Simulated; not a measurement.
TaCuN2:

```
Ta Cu N
1.0
     1.56800    0.90529    5.81267
    -1.56800    0.90529    5.81267
     0.00000   -1.81057    5.81267
Ta Cu N
1 1 2
Direct
  0.50000 0.50000 0.50000
  0.00000 0.00000 0.00000
  0.88100 0.88100 0.88100
  0.11900 0.11900 0.11900
```

| Quantity | Value |
| --- | --- |
| Program | unnamed code |
| Task | relaxation of cell and atoms |
| Functional | PBEsol |
| Potentials or basis | built-in PAW |
| Cutoff | 420 eV (not typed: the program's choice for these potentials) |
| k mesh | 10 × 10 × 10 |
| Occupations | fermi-dirac, width 0.05 eV |
| Spin | no spin polarisation |

At the start: volume 12.38 Å³/atom.

Problem. How do energy, volume and symmetry change on relaxing?

Solution. It ends after 9 steps and the volume is 12.20 Å³/atom (-1.5 %); space group R-3m (No. 166, to 0.05 Å).

Step by step:
```csv
step,energy change (eV),largest force (eV/Å),volume (Å³)
1,0.0000,6.4081,49.51
2,-1.3615,1.0553,50.59
3,-1.5239,0.3568,48.33
4,-1.5299,0.1142,48.97
5,-1.5313,0.0025,48.79
6,-1.5313,0.0021,48.80
7,-1.5294,0.0020,48.80
8,-1.5295,0.0012,48.78
9,-1.5294,0.0012,48.78
```

Final structure:
```xyz
4
Lattice="1.5608 0.9011 5.7807 -1.5608 0.9011 5.7807 0.0000 -1.8022 5.7807" Properties=species:S:1:pos:R:3 pbc="T T T"
Ta    0.0000    0.0000    8.6710
Cu    0.0000    0.0000    0.0000
N     0.0000    0.0000   15.5112
N     0.0000    0.0000    1.8308
```

Caveat: the plane-wave basis is chosen anew once the cell has moved, so the energies of steps on either side of that aren't comparable; the pressure holds a Pulay correction of +0.4 GPa for the finite cutoff; the PAW data sets come from PBE, with cores solved anew for the run's functional, which leaves a small shift of forces and pressure.

Run time: the PBEsol cell relaxation behind this (4 atoms in its input) took 41 s on 2 threads of Arm Neoverse V1, with a peak memory of 0.44 GiB. Launch command: `dft run input.yaml --threads 2 --pin off --max-ram 5632MiB --backend cpu --events-out ev --progress --plain --runs-dir out`. The host was shared, so the time is rough. The program was a development build.
